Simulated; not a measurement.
**Random displacements in Al₂O₃**

Level of theory: DFT LDA, scalar-relativistic, plane waves, PAW. Settings: plane waves to 420 eV, k-mesh 12×12×12 (Γ-centred), Gaussian smearing 0.05 eV. No spin polarisation. Energies are free energies at this smearing, counted from the undisturbed cell; pressure is positive in compression.

Reference structure (relaxed at this level; this form isn't the usual structure):

```
CELL_PARAMETERS angstrom
1.49411 0.86262 5.71797
-1.49411 0.86262 5.71797
0.00000 -1.72524 5.71797
ATOMIC_POSITIONS crystal
Al 0.80702 0.80702 0.80702
Al 0.30666 0.30666 0.30666
O 0.97186 0.97186 0.97186
O 0.41789 0.41789 0.41789
O 0.19357 0.19357 0.19357
```

The atoms are displaced (Å, in the unstrained cell):

```
atom ux uy uz
 Al1  -0.090   0.004   0.074
 Al2  -0.018  -0.017  -0.040
  O3  -0.074   0.150  -0.013
  O4   0.054  -0.029  -0.073
  O5   0.127  -0.109   0.052
```

The cell is not strained.

Question: What are the energy change, the stress and the forces?

Answer: ΔE = 194.0 meV/atom; stress (xx, yy, zz, yz, xz, xy; compression positive) (-10.24, 28.62, 3.84, -1.36, -1.57, 8.07) GPa; gap on the mesh 4.17 eV.
| atom | Fx (eV/Å) | Fy | Fz |
| --- | --- | --- | --- |
| Al1 | 0.87 | -0.35 | -2.36 |
| Al2 | -0.28 | 6.01 | 1.33 |
| O3 | 0.79 | -7.06 | -0.33 |
| O4 | -0.40 | 0.44 | 2.25 |
| O5 | -0.99 | 0.97 | -0.88 |

Cost: 1 run of about 1 core-minutes, on Oxide Virtual Turin-like Processor (Zen 5) (shared hosts).